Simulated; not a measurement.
## NbRh: course of a relaxation

Level of theory: DFT PBEsol, scalar-relativistic, plane waves, PAW. Settings: 420 eV cutoff, 12×18×12 k-mesh, Gaussian smearing of 0.10 eV, no spin polarisation.

What was changed: equal strain along all axes, cell held, atoms relaxed: -3.0 %.

Command:

```bash
dft run input.yaml --threads 1 --pin off --max-ram 2560MiB --backend cpu --events-out ev --progress --plain --runs-dir out
```

Input:

```yaml
crystal:
  lattice:
    - [4.3814915483, 0.0, 0.0]
    - [0.0, 2.7188858891, 0.0]
    - [0.0, 0.0, 4.7183331506]
  atoms:
    - { symbol: Nb, position: [0.25, 0.0, 0.1925073012] }
    - { symbol: Nb, position: [0.75, 0.0, 0.8074926988] }
    - { symbol: Rh, position: [0.25, 0.5, 0.6853333967] }
    - { symbol: Rh, position: [0.75, 0.5, 0.3146666033] }
basis:
  ecutwfc: 420
kpoints:
  mp_grid: { grid: [12, 18, 12] }
hamiltonian:
  xc: pbesol
scf:
  occupations: { method: gaussian, width: 0.1 }
output:
  forces: true
  stress: true
  eigenvalues: true
relax:
  adjacent_minimum: "off"
  f_tol: 0.008
  max_steps: 40
```

F is the free energy.

Steps:

```csv
step,F − F(1) (eV),largest force component (eV/Å)
1,0.0000,0.140
2,-0.0009,0.092
3,-0.0019,0.002
4,-0.0019,0.002
```

Relaxed structure:

```
CELL_PARAMETERS angstrom
4.38149 0.00000 0.00000
0.00000 2.71889 0.00000
0.00000 0.00000 4.71833
ATOMIC_POSITIONS crystal
Nb 0.25000 0.00000 0.18999
Nb 0.75000 0.00000 0.81001
Rh 0.25000 0.50000 0.68394
Rh 0.75000 0.50000 0.31606
```

It takes space group Pmma (No. 51, orthorhombic). Conventional cell: a = 4.381 Å, b = 2.719 Å, c = 4.718 Å, α = 90.00°, β = 90.00°, γ = 90.00°. Nb (site symmetry mm2) has 8 Rh at 2.65 to 2.75 Å and 4 Nb at 2.72 to 2.83 Å as nearest neighbours. Rh (site symmetry mm2) has 8 Nb at 2.65 to 2.75 Å and 4 Rh at 2.72 to 2.80 Å as nearest neighbours.

The run converged. It took 3 min on 1 thread of Arm Neoverse V1, with other jobs on the host, peak memory 0.89 GiB.